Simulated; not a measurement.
SiC: Zr on a Si site

Theory: DFT PBE, scalar-relativistic, plane waves, PAW. Run with 420 eV cutoff, 2×2×2 k-mesh, shifted by half a step, Gaussian smearing of 0.01 eV, collinear spin in charge +1, -1 alone.

Host crystal, relaxed:

```yaml
crystal:
  lattice:
    - [3.09194, 0.00000, 0.00000]
    - [-1.54597, 2.67770, 0.00000]
    - [0.00000, 0.00000, 5.07429]
  atoms:
    - { symbol: Si, position: [0.33333, 0.66667, 0.49958] }
    - { symbol: Si, position: [0.66667, 0.33333, 0.99958] }
    - { symbol: C, position: [0.33333, 0.66667, 0.87542] }
    - { symbol: C, position: [0.66667, 0.33333, 0.37542] }
```

Supercell of 36 atoms, rows in host cell vectors: 1 2 1; -2 -1 1; 1 -1 1. Atoms relax at the host's cell from a start displaced at random by 0.05 Å near the defect, so other minima may exist. The cell is small, so energies carry finite-size errors of tenths of an eV. The host's Kohn–Sham gap is 2.31 eV.

Defect: Zr on a Si site at (0.333, 0.667, 0.500) of the host cell, charge +1.

Problem. Give the relaxed supercell.

Solution.
```xyz
36
Lattice="0.0000 5.3554 5.0743 -4.6379 -2.6777 5.0743 4.6379 -2.6777 5.0743" Properties=species:S:1:pos:R:3 pbc="T T T"
Zr   -1.5469   -0.8939    7.4607
Si   -3.1132    1.8122    7.6230
Si    1.5762   -0.8803    7.6245
Si   -0.0338    1.7966    2.5500
Si    0.0182    1.8123    7.6236
Si    0.0086   -3.5958    7.6242
Si   -1.5484   -0.8867    2.5648
Si    3.0904    1.7898    7.6135
Si    1.5333   -0.9180    2.5503
Si   -0.0040   -1.7807   10.1615
Si   -1.5495    0.8943   10.1606
Si   -1.5492    0.9556    5.0449
Si    1.5425    0.8969    5.0872
Si    1.5465    0.8976   10.1552
Si   -3.1472   -1.8132    5.0440
Si    0.0489   -1.8131    5.0431
Si   -0.0069    3.5752    5.0809
Si    3.0886   -1.7862    5.0819
C    -1.5501   -0.8898    9.6204
C    -3.0951    1.7728    9.5106
C     1.5289   -0.8819    9.5110
C     0.0090    1.7958    4.4367
C    -0.0043    1.7724    9.5108
C    -0.0169   -3.5582    9.5107
C    -1.5497   -0.8894    4.5174
C     3.0885    1.7889    9.5239
C     1.5556   -0.8807    4.4366
C     0.2215   -1.9075    6.8998
C    -1.5469    1.1395    6.9014
C     3.0904   -1.7843    6.9897
C    -3.3138   -1.9064    6.9010
C     1.5374    0.8933    6.9903
C     1.5491    0.8980   12.0639
C    -0.0065    3.5761    6.9899
C     0.0065   -1.7851   12.0644
C    -1.5475    0.9048   12.0640
```
Around the defect: 3 C at 2.11 Å, 1 C at 2.16 Å, 1 C at 2.94 Å. The run ended with a moment of 0.50 μB, which may not be the ground spin state.

Wall times with 36 atoms in the input, where recorded: PBE single point, 4.4 s; PBE relaxation (3 runs), 43 s to 2.7 min each. They ran on 4 threads of Arm Neoverse V1. Launch command: `dft run input.yaml --threads 4 --pin off --max-ram 10240MiB --backend cpu --events-out ev --progress --plain --runs-dir out`. This isn't a like-for-like benchmark. The machines were shared, and the program was a development build.
